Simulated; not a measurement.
All numbers below come from DFT PBE, scalar-relativistic, plane waves, PAW. Cutoff 420 eV, Γ-centred meshes of about 0.25 Å⁻¹ or finer for metals and 0.3 Å⁻¹ for insulators (2π included), Gaussian smearing. No spin polarisation.

A is a structure of ScAs on record, a cell as deposited in COD. B is the lowest cell that a search over 24 trial structures found without seeing A, relaxed at this level.

A.

```
Sc As
1.0
     0.00000    2.74350    2.74350
     2.74350    0.00000    2.74350
     2.74350    2.74350    0.00000
Sc As
1 1
Direct
  0.00000 0.00000 0.00000
  0.50000 0.50000 0.50000
```

B.

```
Sc As
1.0
     0.00000    2.74204    2.74204
     2.74204    0.00000    2.74204
     2.74204    2.74204    0.00000
Sc As
1 1
Direct
  0.50000 0.50000 0.50000
  0.00000 0.00000 0.00000
```

Task: Relax A in the same way. Is it the structure of B, and which is lower?

Result: A relaxes into the same structure; its volume changes by −0.2 % to 20.61 Å³/atom. The two are level, and the search found it.

Some structure types and database cells were kept out of the candidates from the start, so a known form may be missing.

Cost: 3 of the runs behind this (PBE cell relaxation; inputs of 2 atoms) needed 6.2 to 12 s of wall time each, on one thread of Intel Xeon Platinum 8375C (Ice Lake). The hosts were shared with other jobs. The program was a development build.
